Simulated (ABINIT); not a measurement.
# HgS (F-43m) in ABINIT: further runs

One crystal, HgS, is run at these levels: WC, HCTH407, rPW86PBE, PBE; tasks: equation of state, band structure.

Program: ABINIT 10.8.3 (patched build). These are calculated values, not measurements. Logs are shortened: lines on timing, memory, paths and dates and some standing lists are left out, and cuts for length are marked. The log counts tension as positive stress, the text compression.

### Step 1. The crystal as given

The structure is cubic, space group F-43m (No. 216). Conventional cell: a = 5.852 Å, b = 5.852 Å, c = 5.852 Å, α = 90.00°, β = 90.00°, γ = 90.00°. Hg (site symmetry -43m) is surrounded by 4 S at 2.53 Å. Around S (site symmetry -43m) lie 4 Hg at 2.53 Å.

Measurements of this composition are mostly on another form, of space group No. 152.

### Step 2. Equation of state, WC

Input file run.abi:

```
# Datasets: one volume each
ndtset 7
getwfk -1
scalecart1 3*0.9795861087
scalecart2 3*0.9864848297
scalecart3 3*0.9932883884
scalecart4 3*1.0000000000
scalecart5 3*1.0066227096
scalecart6 3*1.0131594038
scalecart7 3*1.0196128224

# Pseudopotentials
pp_dirpath "./"
pseudos "Hg.GGA_PBE-JTH.xml, S.GGA_PBE-JTH.xml"

# Structure
acell 3*1.0
rprim
     0.0000000000     5.5290551817     5.5290551817
     5.5290551817     0.0000000000     5.5290551817
     5.5290551817     5.5290551817     0.0000000000
ntypat 2
znucl 80 16
natom 2
typat 1 2
xred
     0.0000000000     0.0000000000     0.0000000000
     0.7500000000     0.7500000000     0.7500000000

# Plane-wave basis
ecut 20.0
pawecutdg 40.0

# k points
kptopt 1
ngkpt 8 8 8
nshiftk 1
shiftk 0.0 0.0 0.0

# Exchange and correlation
ixc 23

# Bands and occupations
nband 13
occopt 3
tsmear 0.00183747

# SCF cycle
nstep 100
tolvrs 1.0e-9

# Output
iomode 3
prtwf 1
prtden 0
prteig 0
prtebands 0
enunit 1
```

Potentials or basis: JTH PAW PBE v2.0.

On the command line:

```bash
$ abinit run.abi > log 2>&1
```

run.abo:

```text
.Version 10.8.3 of ABINIT
 DATASET    1 : space group F-4 3 m (#216); Bravais cF (face-center cubic)
================================================================================
 Values of the parameters that define the memory need for DATASET  1.
     intxc =       0    ionmov =       0      iscf =      17    lmnmax =      18
     lnmax =       6     mgfft =      32  mpssoang =       3    mqgrid =    3001
     natom =       2  nloc_mem =       2    nspden =       1   nspinor =       1
    nsppol =       1      nsym =      24    n1xccc =       1    ntypat =       2
    occopt =       3   xclevel =       2
       mpw =        1374          nfft =       32768          nkpt =          29
 PAW method is used; the additional fine FFT grid is defined by:
   mgfftf=        45    nfftf =     91125
================================================================================
================================================================================
[... 71 lines left out ...]
 DATASET    7 : space group F-4 3 m (#216); Bravais cF (face-center cubic)
================================================================================
 Values of the parameters that define the memory need for DATASET  7.
     intxc =       0    ionmov =       0      iscf =      17    lmnmax =      18
     lnmax =       6     mgfft =      36  mpssoang =       3    mqgrid =    3001
     natom =       2  nloc_mem =       2    nspden =       1   nspinor =       1
    nsppol =       1      nsym =      24    n1xccc =       1    ntypat =       2
    occopt =       3   xclevel =       2
       mpw =        1543          nfft =       46656          nkpt =          29
 PAW method is used; the additional fine FFT grid is defined by:
   mgfftf=        48    nfftf =    110592
================================================================================
================================================================================

--------------------------------------------------------------------------------
------------- Echo of variables that govern the present computation ------------
--------------------------------------------------------------------------------
 -outvars: echo values of preprocessed input variables --------
            acell      1.0000000000E+00  1.0000000000E+00  1.0000000000E+00 Bohr
              amu      2.00590000E+02  3.20660000E+01
             ecut      2.00000000E+01 Hartree
           enunit           1
           getwfk          -1
              ixc          23
           jdtset        1    2    3    4    5    6    7
         kptrlatt        8    0    0      0    8    0      0    0    8
          kptrlen1     6.12771456E+01
          kptrlen2     6.17086890E+01
          kptrlen3     6.21342797E+01
          kptrlen4     6.25541186E+01
          kptrlen5     6.29683964E+01
          kptrlen6     6.33772935E+01
          kptrlen7     6.37809814E+01
            natom           2
            nband          13
           ndtset           7
            ngfft1         32      32      32
            ngfft2         32      32      32
            ngfft3         32      32      32
            ngfft4         32      32      32
            ngfft5         32      32      32
            ngfft6         32      32      32
            ngfft7         36      36      36
          ngfftdg1         45      45      45
          ngfftdg2         45      45      45
          ngfftdg3         48      48      48
          ngfftdg4         48      48      48
          ngfftdg5         48      48      48
          ngfftdg6         48      48      48
          ngfftdg7         48      48      48
             nkpt          29
            nstep         100
             nsym          24
           ntypat           2
           occopt           3
        pawecutdg      4.00000000E+01 Hartree
         pawxcdev           0
           prtden           0
        prtebands           0
           prteig           0
            rprim1     0.0000000000E+00  5.4161856502E+00  5.4161856502E+00
                       5.4161856502E+00  0.0000000000E+00  5.4161856502E+00
                       5.4161856502E+00  5.4161856502E+00  0.0000000000E+00
            rprim2     0.0000000000E+00  5.4543290593E+00  5.4543290593E+00
                       5.4543290593E+00  0.0000000000E+00  5.4543290593E+00
                       5.4543290593E+00  5.4543290593E+00  0.0000000000E+00
            rprim3     0.0000000000E+00  5.4919463108E+00  5.4919463108E+00
                       5.4919463108E+00  0.0000000000E+00  5.4919463108E+00
                       5.4919463108E+00  5.4919463108E+00  0.0000000000E+00
            rprim4     0.0000000000E+00  5.5290551817E+00  5.5290551817E+00
                       5.5290551817E+00  0.0000000000E+00  5.5290551817E+00
                       5.5290551817E+00  5.5290551817E+00  0.0000000000E+00
            rprim5     0.0000000000E+00  5.5656725085E+00  5.5656725085E+00
[... 31 lines left out ...]
            xcart3     0.0000000000E+00  0.0000000000E+00  0.0000000000E+00
                       8.2379194662E+00  8.2379194662E+00  8.2379194662E+00
            xcart4     0.0000000000E+00  0.0000000000E+00  0.0000000000E+00
                       8.2935827725E+00  8.2935827725E+00  8.2935827725E+00
            xcart5     0.0000000000E+00  0.0000000000E+00  0.0000000000E+00
                       8.3485087628E+00  8.3485087628E+00  8.3485087628E+00
            xcart6     0.0000000000E+00  0.0000000000E+00  0.0000000000E+00
                       8.4027213772E+00  8.4027213772E+00  8.4027213772E+00
            xcart7     0.0000000000E+00  0.0000000000E+00  0.0000000000E+00
                       8.4562433385E+00  8.4562433385E+00  8.4562433385E+00
             xred      0.0000000000E+00  0.0000000000E+00  0.0000000000E+00
                       7.5000000000E-01  7.5000000000E-01  7.5000000000E-01
            znucl       80.00000   16.00000

================================================================================

 chkinp: Checking input parameters for consistency, jdtset=   1.

 chkinp: Checking input parameters for consistency, jdtset=   2.
[... 40 lines left out ...]
 getcut: wavevector=  0.0000  0.0000  0.0000  ngfft=  45  45  45
         ecut(hartree)=     40.000   => boxcut(ratio)=   2.01766

--- Pseudopotential description ------------------------------------------------
- pspini: atom type   1  psp file is ./Hg.GGA_PBE-JTH.xml
 Pseudopotential format is: paw10
 basis_size (lnmax)=  6 (lmn_size= 18), orbitals=   0   0   1   1   2   2
 Spheres core radius: rc_sph= 2.40020299
 Shapefunction is SIN type: shapef(r)=[sin(pi*r/rshp)/(pi*r/rshp)]**2
 Radius for shape functions =  2.25617906
 Compensation charge density is not taken into account in XC energy/potential

- pspini: atom type   2  psp file is ./S.GGA_PBE-JTH.xml
 Pseudopotential format is: paw10
 basis_size (lnmax)=  4 (lmn_size=  8), orbitals=   0   0   1   1
 Spheres core radius: rc_sph= 1.90380259
 Shapefunction is SIN type: shapef(r)=[sin(pi*r/rshp)/(pi*r/rshp)]**2
 Radius for shape functions =  1.40128485
 Compensation charge density is not taken into account in XC energy/potential

   8.28133943E+02                                ecore*ucvol(ha*bohr**3)
--------------------------------------------------------------------------------

[... 1110 lines left out ...]
 getcut: wavevector=  0.0000  0.0000  0.0000  ngfft=  36  36  36
         ecut(hartree)=     20.000   => boxcut(ratio)=   2.24296

 getcut : COMMENT -
  Note that boxcut > 2.2 ; recall that boxcut=Gcut(box)/Gcut(sphere) = 2
  is sufficient for exact treatment of convolution.
  Such a large boxcut is a waste : you could raise ecut
  e.g. ecut=   25.154306 Hartrees makes boxcut=2

 Fine grid specifications (used for densities):

 getcut: wavevector=  0.0000  0.0000  0.0000  ngfft=  48  48  48
         ecut(hartree)=     40.000   => boxcut(ratio)=   2.11468
--------------------------------------------------------------------------------
[... 146 lines left out ...]
-Cartesian components of stress tensor (GPa)         [Pressure= -2.1558E+00 GPa]
- sigma(1 1)=  2.15583700E+00  sigma(3 2)=  0.00000000E+00
- sigma(2 2)=  2.15583700E+00  sigma(3 1)=  0.00000000E+00
- sigma(3 3)=  2.15583700E+00  sigma(2 1)=  0.00000000E+00

== END DATASET(S) ==============================================================
================================================================================

 -outvars: echo values of variables after computation  --------
            acell      1.0000000000E+00  1.0000000000E+00  1.0000000000E+00 Bohr
           etotal1    -5.2586588367E+01
           etotal2    -5.2587776569E+01
           etotal3    -5.2588588807E+01
           etotal4    -5.2589043849E+01
           etotal5    -5.2589195172E+01
           etotal6    -5.2589073461E+01
           etotal7    -5.2588712974E+01
            fcart1    -0.0000000000E+00 -0.0000000000E+00 -0.0000000000E+00
                      -0.0000000000E+00 -0.0000000000E+00 -0.0000000000E+00
            fcart2    -7.7136126468E-31 -7.7136126468E-31  2.3140837940E-30
                       7.7136126468E-31  7.7136126468E-31 -2.3140837940E-30
            fcart3     1.9151945062E-30  1.9151945062E-30  3.8303890125E-31
                      -1.9151945062E-30 -1.9151945062E-30 -3.8303890125E-31
            fcart4    -0.0000000000E+00 -0.0000000000E+00 -0.0000000000E+00
                      -0.0000000000E+00 -0.0000000000E+00 -0.0000000000E+00
            fcart5    -7.5592988174E-31  1.1338948226E-30  1.0490634496E-47
                       7.5592988174E-31 -1.1338948226E-30 -1.0490634496E-47
[... 38 lines left out ...]
                       0.0000000000E+00  0.0000000000E+00  0.0000000000E+00
           xangst1     0.0000000000E+00  0.0000000000E+00  0.0000000000E+00
                       4.2991830213E+00  4.2991830213E+00  4.2991830213E+00
           xangst2     0.0000000000E+00  0.0000000000E+00  0.0000000000E+00
                       4.3294599555E+00  4.3294599555E+00  4.3294599555E+00
           xangst3     0.0000000000E+00  0.0000000000E+00  0.0000000000E+00
                       4.3593192438E+00  4.3593192438E+00  4.3593192438E+00
           xangst4     0.0000000000E+00  0.0000000000E+00  0.0000000000E+00
                       4.3887749970E+00  4.3887749970E+00  4.3887749970E+00
           xangst5     0.0000000000E+00  0.0000000000E+00  0.0000000000E+00
                       4.4178405793E+00  4.4178405793E+00  4.4178405793E+00
           xangst6     0.0000000000E+00  0.0000000000E+00  0.0000000000E+00
                       4.4465286594E+00  4.4465286594E+00  4.4465286594E+00
           xangst7     0.0000000000E+00  0.0000000000E+00  0.0000000000E+00
                       4.4748512616E+00  4.4748512616E+00  4.4748512616E+00
             xred      0.0000000000E+00  0.0000000000E+00  0.0000000000E+00
                       7.5000000000E-01  7.5000000000E-01  7.5000000000E-01
 Calculation completed.
```

Run time: 2.7 min. Hardware: 1 thread of Arm Neoverse V1, shared host; peak memory 0.16 GiB.

What came out:

* Equilibrium volume: 25.57 Å³/atom
* Bulk modulus: 60 GPa
* Pressure derivative of the bulk modulus: 5.1 (rough: it moves with the points fitted)

Energy against volume, from the lowest point:
```
volume (Å³/atom)  energy (meV/atom)
          23.544              35.47
          24.045              19.30
          24.546               8.25
          25.047               2.06
          25.548               0.00
          26.049               1.66
          26.550               6.56
```

Caveat: pressures at fixed basis lie under the slope of the energies; the PAW data sets were made with another functional, which shifts forces and pressure a little. Spin-orbit coupling is left out, which matters for the levels of Hg.

### Step 3. Band structure, HCTH407

Input file run.abi:

```
# Datasets: ground state, then fixed potential
ndtset 2

# Pseudopotentials
pp_dirpath "./"
pseudos "Hg.upf, S.upf"

# Structure
acell 3*1.0
rprim
     0.0000000000     5.5290551817     5.5290551817
     5.5290551817     0.0000000000     5.5290551817
     5.5290551817     5.5290551817     0.0000000000
ntypat 2
znucl 80 16
natom 2
typat 1 2
xred
     0.0000000000     0.0000000000     0.0000000000
     0.7500000000     0.7500000000     0.7500000000

# Plane-wave basis
ecut 33.0

# Exchange and correlation
ixc 27

# Bands and occupations
occopt 3
tsmear 0.00183747

# SCF cycle
nstep 100

# Output
iomode 3
prtwf 0
prteig 0
prtebands 0
enunit 1
prtden1 1

# Dataset 1
kptopt1 1
ngkpt1 8 8 8
nshiftk1 1
shiftk1 0.0 0.0 0.0
nband1 17
tolvrs1 1.0e-10

# Dataset 2: bands along G-X-W-K-G-L-U-W-L-K
iscf2 -2
getden2 1
nband2 21
nbdbuf2 2
tolwfr2 1.0e-12
kptopt2 -9
ndivsm2 5
prteig2 1
prtvol2 -3
kptbounds2
     0.0000000000     0.0000000000     0.0000000000
     0.5000000000     0.0000000000     0.5000000000
     0.5000000000     0.2500000000     0.7500000000
     0.3750000000     0.3750000000     0.7500000000
     0.0000000000     0.0000000000     0.0000000000
     0.5000000000     0.5000000000     0.5000000000
     0.6250000000     0.2500000000     0.6250000000
     0.5000000000     0.2500000000     0.7500000000
     0.5000000000     0.5000000000     0.5000000000
     0.3750000000     0.3750000000     0.7500000000
```

Potentials or basis: PseudoDojo NC SR PBE v0.4.1 standard.

On the command line:

```bash
$ abinit run.abi > log 2>&1
```

Wall time 3.3 min (1 thread of Arm Neoverse V1, shared host); peak memory 0.16 GiB.

It converged, with:

```yaml
Free_energy: -4866.1949 eV
Pressure: 6.1 GPa
Band_gap_on_the_k_mesh: none (metal or under the smearing width)
Valence_electrons_inside_the_program's_atomic_spheres: Hg 16.56; S 3.93
```

Levels at the corners of the path, in eV from the Fermi level:
```csv
point,band 11,band 12,band 13,band 14,band 15,band 16
Γ,-0.17,-0.06,-0.06,-0.06,6.24,6.24
X,-4.86,-2.27,-2.27,3.36,3.93,9.10
W,-5.11,-2.67,-2.27,3.85,5.73,7.11
K,-5.06,-2.76,-1.85,3.47,5.11,8.71
Γ,-0.17,-0.06,-0.06,-0.06,6.24,6.24
L,-5.34,-0.99,-0.99,1.83,7.00,7.00
U,-5.06,-2.76,-1.85,3.47,5.11,8.71
W,-5.11,-2.67,-2.27,3.85,5.73,7.11
L,-5.34,-0.99,-0.99,1.83,7.00,7.00
K,-5.06,-2.76,-1.85,3.47,5.11,8.71
```

Caveat: the potentials were made for another functional, which shifts forces and pressure; spin-orbit coupling is left out, which moves the levels of the heavy elements.

### Step 4. Band structure, rPW86PBE

Changes to run.abi since step 3:

```diff
@@ -5,10 +5,10 @@
 pp_dirpath "./"
-pseudos "Hg.upf, S.upf"
+pseudos "Hg.GGA_PBE-JTH.xml, S.GGA_PBE-JTH.xml"
 
 # Structure
-acell 3*1.0
+acell 7.8192648251 7.8192648251 7.8192648251
 rprim
-     0.0000000000     5.5290551817     5.5290551817
-     5.5290551817     0.0000000000     5.5290551817
-     5.5290551817     5.5290551817     0.0000000000
+     0.0000000000     0.7071067812     0.7071067812
+     0.7071067812     0.0000000000     0.7071067812
+     0.7071067812     0.7071067812     0.0000000000
 ntypat 2
@@ -22,6 +22,7 @@
 # Plane-wave basis
-ecut 33.0
+ecut 544.227725 eV
+pawecutdg 40.0
 
 # Exchange and correlation
-ixc 27
+ixc -144130
 
@@ -29,3 +30,3 @@
 occopt 3
-tsmear 0.00183747
+tsmear 0.05 eV
 
@@ -39,3 +40,2 @@
 prtebands 0
-enunit 1
 prtden1 1
@@ -47,4 +47,4 @@
 shiftk1 0.0 0.0 0.0
-nband1 17
-tolvrs1 1.0e-10
+nband1 13
+tolvrs1 1.0e-9
 
@@ -53,3 +53,3 @@
 getden2 1
-nband2 21
+nband2 17
 nbdbuf2 2
@@ -59,3 +59,2 @@
 prteig2 1
-prtvol2 -3
 kptbounds2
```

Potentials or basis: JTH PAW PBE v2.0.

On the command line:

```bash
$ abinit run.abi > log 2>&1
```

It took 1.8 min on 1 thread of Arm Neoverse V1, shared host; peak memory 0.14 GiB.

It converged, with:

* Free energy: -1429.3863 eV
* Pressure: 7.6 GPa
* Band gap on the k mesh: none (metal or under the smearing width)
* Valence electrons inside the program's atomic spheres: Hg 9.97; S 3.56

Levels at the corners of the path, in eV from the Fermi level:
| point | band 7 | band 8 | band 9 | band 10 | band 11 | band 12 |
| --- | --- | --- | --- | --- | --- | --- |
| Γ | -0.60 | -0.06 | -0.06 | -0.06 | 5.97 | 5.97 |
| X | -4.89 | -2.39 | -2.39 | 3.15 | 3.32 | 8.37 |
| W | -5.19 | -2.88 | -2.38 | 3.75 | 5.21 | 6.67 |
| K | -5.15 | -2.94 | -1.94 | 3.25 | 4.62 | 8.00 |
| Γ | -0.60 | -0.06 | -0.06 | -0.06 | 5.97 | 5.97 |
| L | -5.57 | -1.03 | -1.03 | 1.50 | 6.70 | 6.70 |
| U | -5.15 | -2.94 | -1.94 | 3.25 | 4.62 | 8.00 |
| W | -5.19 | -2.88 | -2.38 | 3.75 | 5.21 | 6.67 |
| L | -5.57 | -1.03 | -1.03 | 1.50 | 6.70 | 6.70 |
| K | -5.15 | -2.94 | -1.94 | 3.25 | 4.62 | 8.00 |

Caveat: the PAW data sets were made with another functional, which shifts forces and pressure a little; spin-orbit coupling is left out, which moves the levels of the heavy elements.

### Step 5. Band structure, PBE

Changes to run.abi since step 4:

```diff
@@ -5,6 +5,6 @@
 pp_dirpath "./"
-pseudos "Hg.GGA_PBE-JTH.xml, S.GGA_PBE-JTH.xml"
+pseudos "Hg.upf, S.upf"
 
 # Structure
-acell 7.8192648251 7.8192648251 7.8192648251
+acell 4.1377767515 4.1377767515 4.1377767515 Angstrom
 rprim
@@ -17,12 +17,11 @@
 typat 1 2
-xred
+xcart
      0.0000000000     0.0000000000     0.0000000000
-     0.7500000000     0.7500000000     0.7500000000
+     4.3887750000     4.3887750000     4.3887750000 Angstrom
 
 # Plane-wave basis
-ecut 544.227725 eV
-pawecutdg 40.0
+ecut 33.0
 
 # Exchange and correlation
-ixc -144130
+ixc 11
 
@@ -30,3 +29,3 @@
 occopt 3
-tsmear 0.05 eV
+tsmear 0.00183747
 
@@ -47,4 +46,4 @@
 shiftk1 0.0 0.0 0.0
-nband1 13
-tolvrs1 1.0e-9
+nband1 17
+tolvrs1 1.0e-10
 
@@ -53,3 +52,3 @@
 getden2 1
-nband2 17
+nband2 21
 nbdbuf2 2
@@ -57,4 +56,5 @@
 kptopt2 -9
-ndivsm2 5
+ndivsm2 6
 prteig2 1
+prtvol2 -3
 kptbounds2
```

Potentials or basis: PseudoDojo NC SR PBE v0.5 standard.

On the command line:

```bash
$ abinit run.abi > log 2>&1
```

Run time: 3.8 min. Hardware: 1 thread of Arm Neoverse V1, shared host; peak memory 0.18 GiB.

The run converged. Its results:

- Free energy: -4833.6327 eV
- Pressure: 4.2 GPa
- Band gap on the k mesh: none (metal or under the smearing width)
- Valence electrons inside the program's atomic spheres: Hg 16.49; S 3.87

Levels at the corners of the path, in eV from the Fermi level:
```tsv
point	band 10	band 11	band 12	band 13	band 14	band 15	band 16	band 17
Γ	-6.24	-0.51	-0.06	-0.06	-0.06	5.95	5.95	5.95
X	-5.80	-4.92	-2.39	-2.39	3.17	3.38	8.46	10.19
W	-5.46	-5.21	-2.88	-2.38	3.76	5.25	6.70	7.82
K	-5.60	-5.16	-2.93	-1.94	3.28	4.66	8.07	8.45
Γ	-6.24	-0.51	-0.06	-0.06	-0.06	5.95	5.95	5.95
L	-5.83	-5.57	-1.03	-1.03	1.54	6.69	6.69	6.87
U	-5.60	-5.16	-2.93	-1.94	3.28	4.66	8.07	8.45
W	-5.46	-5.21	-2.88	-2.38	3.76	5.25	6.70	7.82
L	-5.83	-5.57	-1.03	-1.03	1.54	6.69	6.69	6.87
K	-5.60	-5.16	-2.93	-1.94	3.28	4.66	8.07	8.45
```

Caveat: spin-orbit coupling is left out, which moves the levels of the heavy elements.

### Step 6. Summary

```tsv
task	level	potentials or basis	cutoff (eV)	fine-grid cutoff	gap on the mesh (eV)	pressure (GPa)
equation of state	WC	JTH PAW PBE v2.0	544	1088.46 eV	-	-
band structure	HCTH407	PseudoDojo NC SR PBE v0.4.1 standard	898	-	none	6.1
band structure	rPW86PBE	JTH PAW PBE v2.0	544	1088.46 eV	none	7.6
band structure	PBE	PseudoDojo NC SR PBE v0.5 standard	898	-	none	4.2
```

Alike in all rows: no spin polarisation; cell as given; k mesh 8 × 8 × 8; smearing fermi-dirac 0.05 eV.

Caveats: spin-orbit coupling is left out, which moves the levels of the heavy elements (some runs); the PAW data sets were made with another functional, which shifts forces and pressure a little (some runs); pressures at fixed basis lie under the slope of the energies (some runs); the potentials were made for another functional, which shifts forces and pressure (some runs).

Absolute energies hang on the potentials; compare differences alone.
